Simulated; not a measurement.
SnPd₃, DFT, PBEsol, PAW with the program's default frozen-core files, scalar-relativistic, run on 1 thread of Arm Neoverse V1 on a shared host.

The cell is COD entry 9004160, as deposited and not checked against the literature; nothing was relaxed. The listed cell was then made from it by scaling, straining or moving an atom.

Command: `dft run input.yaml --threads 1 --pin off --max-ram 4096MiB --backend cpu --events-out ev --progress --plain --runs-dir out`

```yaml
crystal:
  lattice:
    - [4.0448040666, 0.0, 0.0]
    - [0.0, 4.0448040666, 0.0]
    - [0.0, 0.0, 4.0448040666]
  atoms:
    - { symbol: Sn, position: [0.0, 0.0, 0.0] }
    - { symbol: Pd, position: [0.5, 0.5, 0.0] }
    - { symbol: Pd, position: [0.0, 0.5, 0.5] }
    - { symbol: Pd, position: [0.5, 0.0, 0.5] }
kpoints:
  mp_grid: { grid: [8, 8, 8] }
scf:
  occupations: { method: fermi_dirac, width: 0.05 }
hamiltonian:
  xc: pbesol
  pseudopotentials: { kind: paw }
output:
  forces: true
  stress: true
  eigenvalues: true
  efg: { contact_densities: true }
  write_density: true
  write_potential: true
  elf: true
  volumetric_format: npy
```

Problem. How large is the problem that the program sets up?

Solution. 35 irreducible k-points, 1309 plane waves at Γ, 41 bands.

Problem. About how long does it take, and how much memory does it use?

Solution. 9.6 s of wall time for 6 SCF iterations, with a peak of 0.43 GiB. Times on shared machines scatter by tens of per cent.

Problem. And the same cell and mesh by crystal-made all-electron datasets, asked for forces, stress, eigenvalues, efg, on the same hardware?

Solution. 16 s, peak memory 0.61 GiB.
